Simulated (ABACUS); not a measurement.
The system is InRh.

```
CELL_PARAMETERS angstrom
3.19600 0.00000 0.00000
0.00000 3.19600 0.00000
0.00000 0.00000 3.19600
ATOMIC_POSITIONS crystal
In 0.50000 0.50000 0.50000
Rh 0.00000 0.00000 0.00000
```

| Quantity | Value |
| --- | --- |
| Program | ABACUS 3.10.1 |
| Task | single point |
| Functional | PBE |
| Potentials or basis | PseudoDojo NC SR 0.4.1 PBE standard |
| Cutoff | 1211 eV |
| Density cutoff | 4844 eV |
| Basis | plane waves |
| k mesh | 8 × 8 × 8 |
| Occupations | fermi-dirac, width 0.05 eV |
| Spin | no spin polarisation |

On this cell: pressure 6.7 GPa; largest force zero by symmetry; band gap on the k mesh none (metal or under the smearing width).

The same run follows on a disturbed copy (atoms moved at random, drawn with an rms of 0.05 Å):

```
In Rh
1.0
     3.19600    0.00000    0.00000
     0.00000    3.19600    0.00000
     0.00000    0.00000    3.19600
In Rh
1 1
Direct
  0.47901 0.49434 0.48482
  0.99671 0.98685 0.99456
```

**Question.** What does the disturbed cell give?

**Answer.** The energy (extrapolated to zero smearing) moves by +8.0 meV/atom; pressure 7.0 GPa; largest force 0.464 eV/Å; band gap on the k mesh none (metal or under the smearing width).

Forces in eV/Å, atoms in the order of the input:
```
In   0.380 -0.162  0.211
Rh  -0.380  0.162 -0.211
```

Stress tensor (GPa, compression positive):
```
 6.87 -0.20  0.26
-0.20  7.07 -0.11
 0.26 -0.11  7.04
```

Cost: of two timed runs behind this (PBE single point; inputs of 2 atoms), the shorter took 8.3 s of wall time and the longer 48 s, on 4 MPI ranks of Intel Xeon 6975P-C (Granite Rapids). Launch command: `OMP_NUM_THREADS=1 mpirun -np 4 abacus > log`. The hosts were shared, so the times are rough.
